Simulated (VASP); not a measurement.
A run of VASP 6.6.1 is set up as follows.

Contents of INCAR:

```
ALGO     = Normal         # electronic algorithm
EDIFF    = 1E-7           # SCF threshold, eV
ENCUT    = 520            # plane-wave cutoff, eV
GGA      = PE             # functional
ISIF     = 2              # what is computed and relaxed
ISMEAR   = 0              # smearing method
IVDW     = 12             # dispersion correction
LASPH    = True           # aspherical terms in the spheres
LCHARG   = True           # write CHGCAR
LELF     = True           # ELF
LREAL    = False          # projectors in reciprocal space
LVHAR    = True         
LWAVE    = False          # write WAVECAR
NBANDS   = 17             # bands
NELM     = 100            # most SCF steps
PREC     = Accurate       # precision mode
SIGMA    = 0.05           # smearing width, eV
```

File KPOINTS:

```
k-points
0
Gamma
  8 8 8
```

The input POSCAR:

```
TlF
1.0
   -2.0828000000      2.0828000000      2.8596500000
    2.0828000000     -2.0828000000      2.8596500000
    2.0828000000      2.0828000000     -2.8596500000
Tl F
1 1
Direct
    0.0000000000      0.0000000000      0.0000000000
    0.5000000000      0.5000000000      0.0000000000
```

Potentials or basis: VASP PAW PBE potentials, release 64 (Tl_d, F).

The run is started by

```console
$ cat potpaw_PBE.64/Tl_d/POTCAR potpaw_PBE.64/F/POTCAR > POTCAR
$ mpirun -np 1 vasp_std > vasp.out
```

Task: Estimate the pressure.

Result: -1.2 GPa.

Task: Estimate the dispersion energy per atom.

Result: -0.182 eV.

Task: What does it give for the band gap on the k mesh?

Result: 2.46 eV, direct.

Stress tensor (GPa, compression positive):
```
-1.50  0.00  0.00
 0.00 -1.50  0.00
 0.00  0.00 -0.70
```

Caveat: spin-orbit coupling is left out, which as a rule narrows the gap of such compounds by several tenths of an eV. A k mesh can miss the band edges.

Timing: the PBE+D3(BJ) single point behind this (2 atoms in its input) needed 40 s on one MPI rank of Intel Xeon Platinum 8259CL (Skylake/Cascade Lake). The host was shared, so the time is rough.
